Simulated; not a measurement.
## Sn2Ir: the effect of functional

Crystal: Sn2Ir.

```
CELL_PARAMETERS angstrom
0.00000 3.16900 3.16900
3.16900 0.00000 3.16900
3.16900 3.16900 0.00000
ATOMIC_POSITIONS crystal
Ir 0.00000 0.00000 0.00000
Sn 0.75000 0.75000 0.75000
Sn 0.25000 0.25000 0.25000
```

Alike in all runs:

| Property | Result |
| --- | --- |
| Program | unnamed code |
| Task | band structure |
| Potentials or basis | built-in PAW |
| k mesh | 4 × 4 × 4 |
| Occupations | fermi-dirac, width 0.05 eV |
| Spin | no spin polarisation |

| functional | cutoff | pressure (GPa) |
| --- | --- | --- |
| LDA | 420 eV (not typed: the program's choice for these potentials) | -3.0 |
| PBEsol | 420 eV (not typed: the program's choice for these potentials) | ? |
| r2SCAN | 500 eV (not typed: the program's choice for these potentials) | 0.5 |

Task: What does the run with functional PBEsol give?

Result: Pressure -0.7 GPa.

Caveats: all runs use coarse meshes; the PAW data sets come from PBE, with cores solved anew for the run's functional, which leaves a small shift of forces and pressure.

Wall times with 3 atoms in the input: PBEsol band structure, 4.2 s; LDA band structure, 5.9 s; r2SCAN band structure, 8.5 s. They ran on 2 threads of Arm Neoverse V1. Each time covers all that its run computed. The hosts were shared, and the program was a development build.
